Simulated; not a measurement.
## N: all-electron results

```
N
1.0
     2.51947    0.00000    0.00000
    -1.25974    2.18193    0.00000
     0.00000    0.00000    2.44600
N
2
Direct
  0.66667 0.33333 0.25000
  0.33333 0.66667 0.75000
```

Atoms are numbered in the order listed.

Conventional cell: a = 2.519 Å, b = 2.519 Å, c = 2.446 Å, α = 90.00°, β = 90.00°, γ = 120.00°. N (atom 1) has 6 N at 1.90 Å as nearest neighbours.

The cell is the one relaxed in the Materials Project (mp-1061298), not relaxed further here; entries there can be hypothetical.

All numbers below come from DFT, r2SCAN, all-electron LAPW, scalar-relativistic.

The runs use a Γ-centred 16×16×15 k mesh, Fermi–Dirac smearing of 0.05 eV, basis error target 1 meV/atom, no spin polarisation.

* Pressure at this cell: 6.47 GPa
* Band gap: none: bands cross the Fermi level, a metal
* Stress xx, yy, zz (compression positive): 10.84, 10.84, -2.26 GPa
* Density of states at the Fermi level (0.2 eV bin): 0.67 states/eV per cell
* Volume per atom: 6.72 Å³

The run behind this (2 atoms in its input) needed 14 s (wall time) on one thread (processor not recorded). Command: `dft run input.yaml --threads 1 --pin off --max-ram 2048MiB --backend cpu --events-out ev --progress --plain --runs-dir out`. The program was a development build.
